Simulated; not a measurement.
# RbCl: the cost of one run

Computed with an electronic-structure code (DFT PBEsol, scalar-relativistic, plane waves, PAW, unless a step's input says otherwise).

2 further runs of the same task are left out: 1 that didn't finish, 1 set aside as unsound or not needed.

## (1) Starting point

The structure is cubic, space group Pm-3m (No. 221). Conventional cell: a = 3.885 Å, b = 3.885 Å, c = 3.885 Å, α = 90.00°, β = 90.00°, γ = 90.00°. Rb (site symmetry m-3m) is surrounded by 8 Cl at 3.36 Å. Cl (site symmetry m-3m) has 8 Rb at 3.36 Å as nearest neighbours.

Coordinates:

```
Rb Cl
1.0
     3.88487    0.00000    0.00000
     0.00000    3.88487    0.00000
     0.00000    0.00000    3.88487
Rb Cl
1 1
Cartesian
  0.0000 0.0000 0.0000
  1.9424 1.9424 1.9424
```

It goes back to an entry of the Materials Project, which need not be the stable form.

It is the result of an earlier relaxation at this level (volume 29.32 Å³/atom; gap on the mesh: 4.95 eV).

## (2) What is varied

The energy is mapped over two homogeneous strains (x along [1 0 0], y along [0 1 0], z along [0 0 1] of the conventional cell).

- strain +e along x and -e along y: 9 values from −7.00 to 7.00 %
- strain +e along z and -e/2 along x and y: 9 values from −7.00 to 7.00 %

Nothing else is relaxed (symmetry fixes all fractional coordinates). Energies count from the relaxed crystal. Points are written as (first, second).

## (3) Grid point (0.00 %, −5.25 %)

Input file input.yaml:

```yaml
crystal:
  lattice:
    - [3.9868459661, 0.0, 0.0]
    - [0.0, 3.9868459661, 0.0]
    - [0.0, 0.0, 3.6809125972]
  atoms:
    - { symbol: Rb, position: [0.0, 0.0, 0.0] }
    - { symbol: Cl, position: [0.5, 0.5, 0.5] }
basis:
  ecutwfc: 420
kpoints:
  mp_grid: { grid: [6, 6, 6] }
hamiltonian:
  xc: pbesol
scf:
  occupations: { method: gaussian, width: 0.05 }
output:
  forces: true
  stress: true
  eigenvalues: true
  write_density: true
  write_potential: true
  elf: true
  volumetric_format: npy
```

On the command line:

```
dft run input.yaml --threads 1 --pin off --max-ram 2048MiB --backend cpu --events-out ev --progress --plain --runs-dir out
```

What time and memory should one allow on 1 thread of Intel Xeon Platinum 8375C at 2.90GHz (Ice Lake), shared host?

About 2.6 s, with a peak of 0.37 GiB.
